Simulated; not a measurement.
**Na2S with oxygen replacing S — gradients around a point defect**

Defect: oxygen replacing S, neutral cell, 24 atoms; a supercell of Na2S (antifluorite type, Fm-3m) built from a COD entry, with all atoms left at the host's positions.

```cif
data_Na16S7O
_symmetry_space_group_name_H-M 'Fm-3m'
_symmetry_Int_Tables_number 225
_cell_length_a 13.0940
_cell_length_b 13.0940
_cell_length_c 13.0940
_cell_angle_alpha 90.000
_cell_angle_beta 90.000
_cell_angle_gamma 90.000
loop_
_atom_site_label
_atom_site_type_symbol
_atom_site_symmetry_multiplicity
_atom_site_Wyckoff_symbol
_atom_site_fract_x
_atom_site_fract_y
_atom_site_fract_z
Na1 Na 32 f 0.1250 0.1250 0.1250
Na4 Na 32 f 0.6250 0.3750 0.3750
O O 4 a 0.0000 0.0000 0.0000
S18 S 24 d 0.2500 0.2500 0.0000
S24 S 4 b 0.5000 0.5000 0.5000
```

One atom of each set is listed; the run and its k-mesh use a cell of 24 atoms with edges of 9.26, 9.26, 9.26 Å.

Computed with an electronic-structure code: DFT, PBE, plane waves and PAW, scalar-relativistic, 420 eV cutoff, Γ-centred 3×3×3 k-points, Fermi–Dirac smearing 0.01 eV.

C_Q = eQV_zz/h, which is 24.18 MHz for Q = 1 b and V_zz = 10²¹ V/m²; η = (V_xx − V_yy)/V_zz.

Moments used: Q(17O) = -25.58 mb; Q(23Na) = 104.0 mb; Q(33S) = -69.40 mb.

Question: List the sites by distance from the defect with their parameters.

Answer: The run is not spin-polarised.

```json
{"site": "O", "atoms alike": "1", "distance (Å)": "0.00", "to the next image (Å)": "9.26", "V_zz (10²¹ V/m²)": "0.00", "η": "–", "C_Q (MHz)": "0"}
{"site": "Na1", "atoms alike": "8", "distance (Å)": "2.83", "to the next image (Å)": "7.13", "V_zz (10²¹ V/m²)": "0.23", "η": "0.00", "C_Q (MHz)": "0.586"}
{"site": "S18", "atoms alike": "6", "distance (Å)": "4.63", "to the next image (Å)": "4.63", "V_zz (10²¹ V/m²)": "0.25", "η": "0.15", "C_Q (MHz)": "-0.422"}
{"site": "Na4", "atoms alike": "8", "distance (Å)": "5.43", "to the next image (Å)": "5.43", "V_zz (10²¹ V/m²)": "<0.005", "η": "–", "C_Q (MHz)": "≈0"}
{"site": "S24", "atoms alike": "1", "distance (Å)": "6.55", "to the next image (Å)": "6.55", "V_zz (10²¹ V/m²)": "0.00", "η": "–", "C_Q (MHz)": "0"}
```

In the pure host every site is cubic and has no gradient, so all of these come from the defect and its images.

The impurity has 8 Na at 2.83 Å.

The defect repeats with the cell of 24 atoms, so it feels its images. S18, Na4 and S24 lie about as near to a second image as to the first, so V_zz and η there (zeros too) aren't those beside a lone defect. The neighbours have not yet relaxed around the defect (largest force 0.46 eV/Å), and relaxing can change the values around it severalfold.

Hardware: 1 thread of Arm Neoverse V2 (aarch64; 8 cores open to the job, memory cap 3.0 GiB, no GPU), a shared host with a load of 0.3 a core. Wall time 25 s, CPU time 25 s, peak memory 0.86 GiB.
